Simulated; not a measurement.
Runs of the program on CuO (Tenorite). Symmetry: C2/c, No. 15, monoclinic system. Conventional cell: a = 4.684 Å, b = 3.423 Å, c = 5.129 Å, α = 90.00°, β = 99.54°, γ = 90.00°. Around Cu (site symmetry -1) lie 4 O at 1.95 to 1.96 Å. Around O (site symmetry 2) lie 4 Cu at 1.95 to 1.96 Å.

```csv
task,level,cell,k mesh,smearing,gap on the mesh (eV),pressure (GPa),largest force (eV/Å)
single point,RPBE,as given,10 × 10 × 5,gaussian 0.1 eV,none,11.3,0.19
single point,RPBE+D3(BJ),as given,10 × 10 × 5,gaussian 0.05 eV,none,-11.9,(a)
relaxation of cell and atoms,LDA,relaxed,10 × 10 × 5,gaussian 0.1 eV,-,0.0,-
phonons,PBEsol,as given,7 × 7 × 4,fermi-dirac 0.05 eV,none,-,-
```

Alike in all rows: potentials or basis built-in PAW; no spin polarisation; cutoff (eV) 420.

Task: Fill in the values left out.

Result: (a) 0.14.

Caveats: the run has no spin polarisation; the PAW data sets come from PBE, with cores solved anew for the run's functional, which leaves a small shift of forces and pressure; semilocal functionals often make such compounds metallic where correlation or magnetic order opens a gap, which also shifts bond lengths (some runs); pairwise dispersion overbinds metals, which lowers pressure and volume (some runs); the plane-wave basis is chosen anew once the cell has moved, so the energies of steps on either side of that aren't comparable (some runs).

A gap of «none» marks a metal or a gap under the smearing width.

Runs at the PBE level aren't shown here.

Wall-clock times: RPBE single point (4 atoms), 8.8 s; RPBE+D3(BJ) single point (4 atoms), 10 s; PBEsol phonon run, 70 s; LDA cell relaxation (4 atoms), 2.1 min. They ran on 2 threads of Intel Xeon at 2.5 GHz (Skylake/Cascade Lake). Launch command: `dft run input.yaml --threads 2 --pin off --max-ram 5632MiB --backend cpu --events-out ev --progress --plain --runs-dir out`. Each time covers all that its run computed. The hosts were shared, and the program was a development build.
